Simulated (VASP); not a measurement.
In2Au:

```xyz
3
Lattice="0.0000 3.2510 3.2510 3.2510 0.0000 3.2510 3.2510 3.2510 0.0000" Properties=species:S:1:pos:R:3 pbc="T T T"
Au    0.0000    0.0000    0.0000
In    4.8765    4.8765    4.8765
In    1.6255    1.6255    1.6255
```

| Item | Value |
| --- | --- |
| Program | VASP 6.6.1 |
| Task | relaxation of cell and atoms |
| Functional | PBE |
| Potentials or basis | VASP PAW PBE potentials, release 64 (Au, In_d) |
| Cutoff | 600 eV |
| k mesh | 7 × 7 × 7 |
| Occupations | fermi-dirac, width 0.05 eV |
| Spin | no spin polarisation |

At the start: pressure 6.0 GPa; volume 22.91 Å³/atom.

Question: Where does the relaxation end?

Answer: Over 3 steps the energy falls by 39.2 meV/atom and the volume is 25.13 Å³/atom (+9.7 %); space group Fm-3m (No. 225, to 0.05 Å).

The path:
```csv
step,energy change (eV),largest force (eV/Å),pressure (GPa),volume (Å³)
1,0.0000,0.0000,6.04,68.72
2,-0.1065,0.0000,-1.54,77.68
3,-0.1177,0.0000,0.01,75.39
```

Final structure:
```
Au In
1.0
     0.00000    3.35298    3.35298
     3.35298    0.00000    3.35298
     3.35298    3.35298    0.00000
Au In
1 2
Cartesian
  0.0000 0.0000 0.0000
  5.0295 5.0295 5.0295
  1.6765 1.6765 1.6765
```

Run time: the PBE cell relaxation behind this (3 atoms in its input) took 79 s (wall time) on one MPI rank of AMD EPYC 9R45 (Zen 5). Command: `mpirun -np 1 vasp_std > vasp.out`. The host was shared with other jobs.
